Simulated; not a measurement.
# TiSe: how well frozen cores do, part 2 of 2

The same cell of TiSe is computed with all-electron LAPW, PAW on the default files and datasets made for this crystal, to set the results side by side.

DFT LDA; a Materials Project cell. «Crystal datasets» are all-electron PAW datasets made for this crystal. Earlier steps stand in the parts before.

## (3) PAW on the default files

The input, input.yaml:

```yaml
crystal:
  lattice:
    - [3.4291379279, 0.0, 0.0]
    - [-1.714568964, 2.9697205587, 0.0]
    - [0.0, 0.0, 6.76514164]
  atoms:
    - { symbol: Ti, position: [0.0, 0.0, 0.0] }
    - { symbol: Ti, position: [0.0, 0.0, 0.5] }
    - { symbol: Se, position: [0.3333333333, 0.6666666667, 0.25] }
    - { symbol: Se, position: [0.6666666667, 0.3333333333, 0.75] }
kpoints:
  mp_grid: { grid: [14, 14, 6] }
  band_path:
    path:
      - [0.0, 0.0, 0.0]
      - [0.5, 0.0, 0.0]
      - [0.3333333333, 0.3333333333, 0.0]
      - [0.0, 0.0, 0.0]
      - [0.0, 0.0, 0.5]
      - [0.5, 0.0, 0.5]
      - [0.3333333333, 0.3333333333, 0.5]
      - [0.0, 0.0, 0.5]
      - [0.5, 0.0, 0.5]
    npoints: 14
scf:
  occupations: { method: fermi_dirac, width: 0.05 }
hamiltonian:
  xc: lda
  pseudopotentials: { kind: paw }
output:
  forces: true
  stress: true
  eigenvalues: true
  efg: { contact_densities: true }
  populations: true
  bader: true
  dos: { projected: true, de: 0.2, e_range: [-14, 8] }
  write_density: true
  write_potential: true
  elf: true
  volumetric_format: npy
```

The run is started by

```sh
$ dft run input.yaml --threads 1 --pin off --max-ram 4096MiB --backend cpu --events-out ev --progress --plain --runs-dir out
```

The program printed:

```text
Engine: dft
Pseudopotentials: kind: paw
Pseudopotential: Ti, paw, valence charge 12, recommended cutoff 420 eV (normal)
Pseudopotential: Se, paw, valence charge 16, recommended cutoff 420 eV (normal)
Functional definition: SPW92
  exchange = slater_x
  correlation = pw_c
Crystal: 4 atoms, lattice volume = 68.893 Å³
Basis set: ecut = 420 eV, 1355 PW (Γ)
Bands: 34, of which v1, the nominal top of the filled ones, is band 28 counted from 1 (27 counted from 0)
Symmetry: 24 space group operations
Space group: P63/mmc (ITA 194), of the structure as read, at distance tolerance 4.1e-5 Å
k-points: 96 of 1176
Non-local potential: Ti, projectors of the file, l = 0: 3, l = 1: 2, l = 2: 3, l = 3: 1
Non-local potential: Se, projectors of the file, l = 0: 2, l = 1: 2, l = 2: 3, l = 3: 1
PAW form: soft (Blöchl's): semilocal exchange-correlation on the pseudo side does not see the compensation charge
PAW frozen core: Ti, regenerated for the run's functional, and the local potential with it (the file was generated under x = pbe(κ = 0.804, μ = 0.2195149727645171), c = pbe(β = 0.06672455060314922))
PAW frozen core: Se, regenerated for the run's functional, and the local potential with it (the file was generated under x = pbe(κ = 0.804, μ = 0.2195149727645171), c = pbe(β = 0.06672455060314922))
PAW one-centre angular grid: Ti, 590 points (default); XC on 64 Gauss nodes
PAW one-centre angular grid: Se, 590 points (default); XC on 64 Gauss nodes
Initial density: superposition of atomic densities (neutral atoms: chi_scale 0, normalization atom), corrected by the library's trained network
Initial wavefunctions: pseudopotential atomic-orbital guess
Functional: x = slater, c = lda
SCF iter   1: F=—  HF=-15672.044459 eV  |F-HF|=—  |Δ(HF+E_count)|=         —  Δρ=7.55e-3  dr2=3.05e-2  ethr=1.77e-3  ⟨swp⟩=5.6  Hψ=11874  notcnv=0
preconditioner: auto → Kerker (q_TF=auto, 2.636 Å⁻¹)  [metal: Δε(μ)=0.003 eV  Ē_g=7.186 eV  σ=0.050 eV  W_gap=0.01  n_scr=22 (ndim 8)  ℏωp=20.0 eV  f_vac=0.000  D(μ)=2.94/eV (n_scr^D=22)]
SCF iter   2: F=—  HF=-15672.038080 eV  |F-HF|=—  |Δ(HF+E_count)|=   6.38e-3  Δρ=3.16e-3  dr2=4.27e-3  ethr=5.44e-5  ⟨swp⟩=2.0  Hψ=4764  notcnv=0  defer=8
SCF iter   3: F=—  HF=-15672.037298 eV  |F-HF|=—  |Δ(HF+E_count)|=   7.81e-4  Δρ=7.60e-4  dr2=2.01e-4  ethr=7.63e-6  ⟨swp⟩=2.5  Hψ=4979  notcnv=0  defer=8
SCF iter   4: F=—  HF=-15672.037293 eV  |F-HF|=—  |Δ(HF+E_count)|=   5.13e-6  Δρ=1.64e-4  dr2=2.36e-5  ethr=3.59e-7  ⟨swp⟩=2.0  Hψ=5685  notcnv=0  defer=8
SCF iter   5: F=—  HF=-15672.037278 eV  |F-HF|=—  |Δ(HF+E_count)|=   1.48e-5  Δρ=7.00e-5  dr2=3.13e-6  ethr=4.22e-8  ⟨swp⟩=2.0  Hψ=5723  notcnv=0  defer=8
SCF iter   6: F=—  HF=-15672.037278 eV  |F-HF|=—  |Δ(HF+E_count)|=   4.77e-7  Δρ=1.55e-5  dr2=1.24e-7  ethr=5.59e-9  ⟨swp⟩=3.0  Hψ=5789  notcnv=0  defer=8
SCF iter   7: F=-15672.037278 eV  HF=-15672.037278 eV  |F-HF|=6.83e-9  |Δ(HF+E_count)|=   2.95e-9  Δρ=3.60e-6  dr2=9.47e-9  ethr=1.79e-10  ⟨swp⟩=8.2  Hψ=20472  notcnv=0
SCF 1 converged in 7 iterations: F = -15672.037278 eV  dr2 = 9.47e-9
NSCF: frozen V_eff on 113 k-points
SCF converged after 7 iterations
Free energy (F): -15672.037278 eV
Harris-Foulkes:  -15672.037278 eV  (|F-HF|=6.83e-9)
Internal energy: -15672.013592 eV  (E = F + TS)
E sigma→0 (E₀):  -15672.025435 eV
Entropy (-TS):   -0.023686 eV (-5.921 meV/atom)
Fermi energy:    14.073288 eV
--- Per-component energies (eV) ---
  E_band       = -932.232529
  E_kinetic    = 788.892998
  E_local      = -5734.486118  (includes V_loc(G=0)·N_el)
  E_nonlocal   = -1151.580780
  E_hartree    = 2764.267481
  E_xc         = -403.986496
  E_vxc        = -444.933171  (∫ρ·V_xc dr)
  E_paw        = -5653.678991  (= ΣΔE_a)
  E_vpaw       = 81.334464  (= ΣTr[D̂ρ^β])
  E_aug_tail   = -0.001052  (compensation charges beyond the density's cutoff)
  E_ewald      = -6286.527258
  E_core_change = 5.086625  (= ΣΔE_core)
  E_smearing   = -0.023686  (= −TS)
  E_closure    = 0.000000  (closes the sum)
  Σ components = -15672.037278   (vs F -15672.037278, Δ=0.00e0)
--- Forces (eV/Å), atoms counted from 1 ---
  atom   1  Ti    -0.00000000    -0.00000000     0.00000000
  atom   2  Ti    -0.00000000     0.00000000     0.00000000
  atom   3  Se     0.00000000    -0.00000000     0.00000000
  atom   4  Se    -0.00000000     0.00000000     0.00000000
  max |Σ_I F_I| component: 9.25e-18 eV/Å
--- Stress (GPa, compression-positive) ---
       -7.878529       0.000000       0.000000
        0.000000      -7.878529       0.000000
        0.000000       0.000000      -8.063927
  P = ⅓ Tr σ = -7.9403 GPa (-79.403 kbar)
--- PAW observables at the nuclei: V_zz in 10²¹ V/m², potentials from the cell's mean, atoms counted from 1 ---
  atom   1  Ti V_zz =    -0.894872   η = 0.0000   by run symmetry: allowed
            electrostatic potential = -2531.346767 V   contact ρ = 56412.899756 e/Å³
  atom   2  Ti V_zz =    -0.894872   η = 0.0000   by run symmetry: allowed
            electrostatic potential = -2531.346767 V   contact ρ = 56412.899756 e/Å³
  atom   3  Se V_zz =    +4.156649   η = 0.0000   by run symmetry: allowed
            electrostatic potential = -4714.601477 V   contact ρ = 261613.923828 e/Å³
  atom   4  Se V_zz =    +4.156649   η = 0.0000   by run symmetry: allowed
            electrostatic potential = -4714.601477 V   contact ρ = 261613.923828 e/Å³
--- Band table (eV; the first three rows and the last of 96) ---
  k-point 0: bands = ["-42.7090", "-42.7010", "-34.7499", "-34.7499", "-34.7498", "-34.7498", "-34.7457", "-34.7454", "-34.7334", "-34.7334", "-34.7333", "-34.7333", "-19.4180", "-19.2981", "-19.2406", "-19.2406", "-19.2300", "-19.2300", "-1.5943", "-0.5392", "6.6106", "10.8076", "10.8076", "11.1452", "12.1424", "13.1022", "13.1022", "13.8452", "13.8452", "14.0669", "14.0669", "15.1180", "15.1180", "15.4696"]
  k-point 1: bands = ["-42.7084", "-42.7016", "-34.7499", "-34.7499", "-34.7498", "-34.7498", "-34.7457", "-34.7454", "-34.7334", "-34.7334", "-34.7333", "-34.7333", "-19.4100", "-19.3062", "-19.2399", "-19.2399", "-19.2307", "-19.2307", "-1.5352", "-0.6259", "6.8236", "10.4434", "10.8868", "10.8868", "12.6412", "12.6412", "12.6773", "14.1129", "14.1129", "14.2950", "14.2950", "15.1428", "15.1428", "15.2328"]
  k-point 2: bands = ["-42.7070", "-42.7030", "-34.7499", "-34.7499", "-34.7498", "-34.7498", "-34.7456", "-34.7455", "-34.7334", "-34.7334", "-34.7333", "-34.7333", "-19.3883", "-19.3283", "-19.2379", "-19.2379", "-19.2327", "-19.2327", "-1.3674", "-0.8473", "7.4199", "9.3557", "11.1221", "11.1221", "12.0249", "12.0249", "13.3779", "14.2415", "14.2415", "14.5525", "14.5525", "14.6869", "15.5582", "15.5582"]
  k-point 95: bands = ["-42.6920", "-42.6920", "-34.7507", "-34.7507", "-34.7500", "-34.7500", "-34.7441", "-34.7441", "-34.7320", "-34.7320", "-34.7315", "-34.7315", "-19.3314", "-19.3314", "-19.3260", "-19.3260", "-19.3118", "-19.3118", "0.2397", "0.2397", "8.0363", "8.0363", "8.7227", "8.7227", "9.3847", "9.3847", "13.6448", "13.6448", "15.3037", "15.3037", "15.4421", "15.4421", "15.7602", "15.7602"]
--- Löwdin populations: 4 sites ---
  site symbol       q [e]
     0     Ti     11.5926
     1     Ti     11.5926
     2     Se     16.2479
     3     Se     16.2479
  spilling = 0.005698 (of n_electrons = 56.000000)
--- Bader charges: 4 sites ---
  site symbol  charge [e]  shift [e]
     0     Ti      1.2204     0.0008
     1     Ti      1.2204     0.0008
     2     Se     -1.2204     0.0008
     3     Se     -1.2204     0.0008
  estimated error of the sums over rays = 6.3e-4 e
```

Wall time 46 s (1 thread, shared host).

This run gives: pressure -7.94 GPa; no gap; Vzz Ti1 -0.89 (η = 0.00), Se3 4.16 (η = 0.00) (10²¹ V/m²).

```csv
atom,Bader charge (e),basin volume (Å³)
Ti1,+1.22,11.49
Se3,-1.22,22.96
```

Density in a lattice plane of the grid's cell (edges 3.43 and 6.77 Å, at 0.000 of the third edge), which holds Ti.

Values in e/Å³, 12 rows by 6 columns:
```
 4.21  1.11  0.21  0.19  0.21  1.11
 0.25  0.22  0.29  0.37  0.29  0.22
 0.15  0.19  0.37  0.52  0.37  0.20
 0.25  0.22  0.29  0.37  0.29  0.22
 4.21  1.11  0.21  0.19  0.21  1.11
10.20  4.04  0.22  0.13  0.22  4.04
 4.21  1.11  0.21  0.19  0.21  1.11
 0.25  0.22  0.29  0.37  0.29  0.22
 0.15  0.20  0.37  0.52  0.37  0.19
 0.25  0.22  0.29  0.37  0.29  0.22
 4.21  1.11  0.21  0.19  0.21  1.11
10.20  4.04  0.22  0.13  0.22  4.04
```
Columns run along the first of these edges and rows up along the second, over one cell in 6 and 12 even steps from the bottom left corner. Atoms in the plane (fractional): Ti at (0.00, 0.00), Ti at (0.00, 0.50).

ELF in the same plane.

Ten even steps from '0' (0.00) to '9' (0.71):
```
578313431387
763236763236
111378987311
123699999632
235799999753
123699999632
111378987311
763236763236
578313431387
039412321493
578313431387
763236763236
111378987311
123699999632
235799999753
123699999632
111378987311
763236763236
578313431387
039412321493
```
Columns run along the first of these edges and rows up along the second, over one cell in 12 and 20 even steps from the bottom left corner. Atoms in the plane (fractional): Ti at (0.00, 0.00), Ti at (0.00, 0.50).

Both are smooth fields of the valence electrons: close to the nuclei they are not physical.

Maxima of ELF outside the ion cores: 0.80 in the shell around Se, 0.9 Å from Se.

## (4) Datasets made for this crystal

Edit input.yaml of step 3 so:

```diff
@@ -23,3 +23,3 @@
       - [0.5, 0.0, 0.5]
-    npoints: 14
+    npoints: 8
 scf:
@@ -28,3 +28,3 @@
   xc: lda
-  pseudopotentials: { kind: paw }
+  pseudopotentials: { kind: all_electron, datasets: crystal }
 output:
@@ -34,8 +34 @@
   efg: { contact_densities: true }
-  populations: true
-  bader: true
-  dos: { projected: true, de: 0.2, e_range: [-14, 8] }
-  write_density: true
-  write_potential: true
-  elf: true
-  volumetric_format: npy
```

The run is started by

```sh
$ dft run input.yaml --threads 1 --pin off --max-ram 4096MiB --backend cpu --events-out ev --progress --plain --runs-dir out
```

The program printed, shortened:

```text
[...]
band count auto-derived: 21 (N_el = 20.0; filled up to band 10; 14 by the electrons, moments and atoms)
[...]
[... 1 set-up line as earlier in the session ...]
Pseudopotential: Ti, paw, valence charge 12, recommended cutoff 240 eV (normal), Koelling and Harmon's equation, gaussian nucleus
Pseudopotential: Se, paw, valence charge 16, recommended cutoff 240 eV (normal), Koelling and Harmon's equation, gaussian nucleus
[... 1 set-up line as earlier in the session ...]
[...]
Crystal: 4 atoms, lattice volume = 68.893 Å³
Basis set: ecut = 240 eV, 623 PW (Γ)
Bands: 21, of which v1, the nominal top of the filled ones, is band 10 counted from 1 (9 counted from 0)
[... 2 set-up lines as earlier in the session ...]
k-points: 96 of 1176
[...]
--- PAW observables at the nuclei: V_zz in 10²¹ V/m², potentials from the cell's mean, atoms counted from 1 ---
  atom   1  Ti V_zz =    -0.828533   η = 0.0000   by run symmetry: allowed
            electrostatic potential = -2528.339610 V   contact ρ = 56459.439434 e/Å³
  atom   2  Ti V_zz =    -0.828533   η = 0.0000   by run symmetry: allowed
            electrostatic potential = -2528.339610 V   contact ρ = 56459.439434 e/Å³
  atom   3  Se V_zz =    +4.251208   η = 0.0000   by run symmetry: allowed
            electrostatic potential = -4711.062543 V   contact ρ = 261679.648655 e/Å³
  atom   4  Se V_zz =    +4.251208   η = 0.0000   by run symmetry: allowed
            electrostatic potential = -4711.062543 V   contact ρ = 261679.648655 e/Å³
--- Band table (eV; the first three rows and the last of 96) ---
  k-point 0: bands = ["-0.9613", "0.0928", "7.2442", "11.4400", "11.4400", "11.7787", "12.7742", "13.7348", "13.7348", "14.4780", "14.4780", "14.6997", "14.6997", "15.7519", "15.7519", "16.1042", "18.0432", "18.4198", "18.4198"]
[...]
```

Wall time 54 s (1 thread, shared host).

Read from it: pressure -7.94 GPa; no gap; Vzz Ti1 -0.83 (η = 0.00), Se3 4.25 (η = 0.00) (10²¹ V/m²).

```csv
atom,contact density (e/Å³)
Ti1,56459.44
Se3,261679.6
```

## (5) Side by side

| method | pressure (GPa) | Vzz Ti1 (10²¹ V/m²) | Vzz Se3 (10²¹ V/m²) | SCF cycles, all passes |
| --- | --- | --- | --- | --- |
| LAPW | -7.94 | – | – | 9 |
| PAW | -7.94 | -0.89 | 4.16 | 7 |
| crystal datasets | -7.94 | -0.83 | 4.25 | 9 |

## (6) What came out

What follows sums up all 2 parts.

```
           quantity                                              value
           pressure  LAPW -7.94, PAW -7.94, crystal datasets -7.94 GPa
         gap (LAPW)                                               none
Bader charges (PAW)                             Ti1 +1.22, Se3 -1.22 e
  highest ELF (PAW)                               0.80, 0.88 Å from Se
```

**Reading.** The pressure of -7.9 GPa pushes the cell to shrink, with the atoms held in place. There is no gap at this level: the crystal is a metal or semimetal here, or the functional closes a real gap. Ti 3d carries the largest share, 96 %, of the projected states within 0.3 eV of the Fermi level. The projection holds only the free atom's occupied shells (Ti 4s, Ti 3d, Se 4s, Se 4p in this range). The field gradient at Se3, the largest by crystal datasets, is 4.16 by PAW and 4.25 by crystal datasets (10²¹ V/m²), within 5 %. In pressure, PAW differs from LAPW by less than 0.01 GPa. The price, with the outputs that each input asks for: 91 s for LAPW against 46 s for PAW, about 2 to one.
